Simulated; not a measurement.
# Mg: do energies and stresses tell the same story?

These are results of an electronic-structure code, DFT PBE, scalar-relativistic, plane waves, PAW, not measurements.

Settings: cutoff 420 eV, Γ-centred mesh 15×15×8 on the computed 2-atom cell, Gaussian smearing of 0.10 eV; no spin polarisation.

Relaxed cell: P6_3/mmc, a = 3.210 Å, b = 3.210 Å, c = 5.138 Å, α = 90.00°, β = 90.00°, γ = 120.00°, 2 atoms in the primitive cell.

Energies at zero smearing and pressures from the stress tensor, at volumes with shape and atoms relaxed:
```csv
V (Å³/atom),E − E(first) (meV/atom),P (GPa)
20.174,0.00,5.97
20.862,-21.50,4.13
21.550,-35.68,2.55
22.238,-43.58,1.19
22.925,-46.07,0.02
23.613,-43.91,-0.98
24.301,-37.76,-1.84
25.218,-24.31,-2.81
```

Problem. Check P = −dE/dV between neighbouring volumes, and get the bulk modulus from the pressures alone.

Solution. With 1 eV/Å³ = 160.2 GPa:
```csv
middle V (Å³/atom),−ΔE/ΔV (GPa),mean P (GPa)
20.518,5.009,5.046
21.206,3.304,3.336
21.894,1.840,1.867
22.581,0.580,0.604
23.269,-0.503,-0.481
23.957,-1.434,-1.413
24.759,-2.350,-2.325
```

The two differ by 0.04 GPa at most. The mean of two end pressures misses the average over a step by about ΔV² P″/12, up to 0.02 GPa here; with that taken off 0.01 GPa remains. Around V = 22.925 Å³/atom, the two neighbours give B = −V ΔP/ΔV = 22.925 × 2.17 / 1.376 = 36.2 GPa, against B0 = 35.9 GPa from the Birch–Murnaghan fit of the energies.

Wall-clock times with 2 atoms in the input, where recorded: PBE fixed-volume relaxation (4 runs), 8 to 8.3 s each; PBE cell relaxation, 15 s; PBE single point, 20 s. They ran on one thread of Arm Neoverse V1. The times give a sense of scale, and aren't a controlled comparison. The hosts were shared, and the program was a development build.
